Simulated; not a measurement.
YbSe:

```
CELL_PARAMETERS angstrom
0.00000 2.93350 2.93350
2.93350 0.00000 2.93350
2.93350 2.93350 0.00000
ATOMIC_POSITIONS crystal
Yb 0.00000 0.00000 0.00000
Se 0.50000 0.50000 0.50000
```

Base run:

* Program: an electronic-structure code
* Functional: PBEsol
* Potentials or basis: all-electron LAPW, scalar-relativistic
* Cutoff: 248 eV (chosen from the basis error)
* Basis error allowed: 0.001 eV/atom
* k mesh: 8 × 8 × 8
* Occupations: fermi-dirac, width 0.05 eV
* Spin: collinear spin, ferromagnetic start
* Starting moments: [1.0, 0.0] μB

Its results: pressure -3.5 GPa; net moment 0.00 μB per cell.

Q: The run is repeated on the same cell with these changes: hubbard terms from none to Yb f U = 6 eV. What comes out?

A: Pressure -0.5 GPa; net moment 0.00 μB per cell.

Caveats: an open f shell can end in a state above the lowest; the starting moments weren't kept (some runs); the magnetic state may not be the lowest (some runs); U is the effective U less J, on atomic orbitals that reach past the spheres (some runs).

Cost: of two timed runs behind this (inputs of 2 atoms), the shorter needed 39 s of wall time and the longer 3 min, on 2 threads of AMD EPYC 7R43 (Zen 3) or Intel Xeon Platinum 8259CL (Skylake/Cascade Lake). For example: PBEsol band structure, 39 s. The hosts were shared with other jobs. The program was a development build.
